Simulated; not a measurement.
**MgF2 with oxygen replacing F — gradients around a point defect**

Defect: oxygen replacing F, cell charge -1, 36 atoms; a supercell of MgF2 (rutile type, P4_2/mnm) built from a COD entry, with all atoms left at the host's positions.

Space group Pmm2 (No. 25); a = 6.5407, b = 9.1560, c = 6.5407 Å.

| site | Wyckoff | site symmetry | x | y | z |
| --- | --- | --- | --- | --- | --- |
| Mg1 | 1a | mm2 | 0.0000 | 0.0000 | 0.0000 |
| Mg2 | 2g | m.. | 0.0000 | 0.3333 | 0.0000 |
| Mg4 | 1c | mm2 | 0.5000 | 0.0000 | 0.5000 |
| Mg5 | 2h | m.. | 0.5000 | 0.3333 | 0.5000 |
| Mg7 | 2g | m.. | 0.0000 | 0.1667 | 0.5000 |
| Mg8 | 1b | mm2 | 0.0000 | 0.5000 | 0.5000 |
| Mg10 | 2h | m.. | 0.5000 | 0.1667 | 0.0000 |
| Mg11 | 1d | mm2 | 0.5000 | 0.5000 | 0.0000 |
| O | 1a | mm2 | 0.0000 | 0.0000 | 0.3030 |
| F14 | 2g | m.. | 0.0000 | 0.3333 | 0.3030 |
| F16 | 1c | mm2 | 0.5000 | 0.0000 | 0.8030 |
| F17 | 2h | m.. | 0.5000 | 0.3333 | 0.8030 |
| F19 | 4i | 1 | 0.3030 | 0.1667 | 0.5000 |
| F20 | 2f | .m. | 0.3030 | 0.5000 | 0.5000 |
| F22 | 4i | 1 | 0.8030 | 0.1667 | 0.0000 |
| F23 | 2f | .m. | 0.8030 | 0.5000 | 0.0000 |
| F25 | 1a | mm2 | 0.0000 | 0.0000 | 0.6970 |
| F26 | 2g | m.. | 0.0000 | 0.3333 | 0.6970 |
| F28 | 1c | mm2 | 0.5000 | 0.0000 | 0.1970 |
| F29 | 2h | m.. | 0.5000 | 0.3333 | 0.1970 |

One atom of each set is listed; the run and its k-mesh use a cell of 36 atoms with edges of 6.54, 6.54, 9.16 Å.

Computed with an electronic-structure code: DFT, PBE, plane waves and PAW, scalar-relativistic, 420 eV cutoff, Γ-centred 3×3×2 k-points, Fermi–Dirac smearing 0.01 eV, cell charge -1.

Conventions: |V_zz| ≥ |V_yy| ≥ |V_xx|, η = (V_xx − V_yy)/V_zz, C_Q = eQV_zz/h.

Moments used: Q(17O) = -25.58 mb; Q(25Mg) = 199.4 mb. A dash for C_Q marks nuclei without such a moment.

The last gradient column comes from a run on the pure host: its own cell of 6 atoms at the same lattice, PBE, 7×7×11 k-points, atoms as given. Small differences can come from the two k-meshes. Its pressure is 5 GPa.

Q: What gradients do the nuclei at and around the defect feel?

A: The run is not spin-polarised.

| site | atoms alike | distance (Å) | to the next image (Å) | V_zz (10²¹ V/m²) | η | C_Q (MHz) | V_zz (η) in the pure host |
| --- | --- | --- | --- | --- | --- | --- | --- |
| O | 1 | 0.00 | 6.54 | -2.29 | 0.27 | 1.41 | F -4.90 (0.34) |
| Mg1 | 1 | 1.98 | 4.56 | -2.45 | 0.40 | -11.8 | 0.73 (0.24) |
| Mg7 | 2 | 2.00 | 5.47 | -1.75 | 0.33 | -8.44 | 0.73 (0.24) |
| F25 | 1 | 2.58 | 3.96 | -3.98 | 0.36 | – | -4.90 (0.34) |
| F19 | 4 | 2.81 | 4.98 | -4.78 | 0.29 | – | -4.90 (0.34) |
| F22 | 4 | 2.81 | 4.98 | -5.45 | 0.37 | – | -4.90 (0.34) |
| F14 | 2 | 3.05 | 6.10 | -4.36 | 0.75 | – | -4.90 (0.34) |
| F28 | 1 | 3.34 | 3.34 | -6.19 | 0.22 | – | -4.90 (0.34) |
| Mg4 | 1 | 3.52 | 3.52 | 0.60 | 0.43 | 2.90 | 0.73 (0.24) |
| F17 | 2 | 5.54 | 5.54 | -4.91 | 0.34 | – | -4.90 (0.34) |
| Mg11 | 1 | 5.96 | 5.96 | 0.72 | 0.43 | 3.45 | 0.73 (0.24) |

The nearest sites are listed, then the nearest (where missing) and the farthest of each element: 11 of 20 sites, with |V_zz| up to 5.10 on the others.

Against the pure host, among the host's own atoms, the gradient tensor moves most on Mg1 at 1.98 Å, by 2.17 along its most changed direction (V_zz from 0.73 to -2.45, now along another axis); on Mg11, the farthest listed (5.96 Å), it moves by 0.07. On Mg1 and Mg7 the largest value lies along another axis than in the host, so the two V_zz can't be compared directly.

The impurity has 3 Mg at 1.98–2.00 Å.

The defect repeats with the cell of 36 atoms, so it feels its images. F28, Mg4, F17 and Mg11 lie about as near to a second image as to the first, so V_zz and η there (zeros too) aren't those beside a lone defect. A uniform background compensates the cell's charge. The neighbours have not yet relaxed around the defect (largest force 2.3 eV/Å), and relaxing can change the values around it severalfold.

The run took 94 s of wall time (94 s of CPU time) and 0.89 GiB at its peak, on 1 thread of Arm Neoverse V2 (aarch64; 8 cores open to the job, memory cap 3.0 GiB, no GPU), a shared host with a load of 0.3 a core.
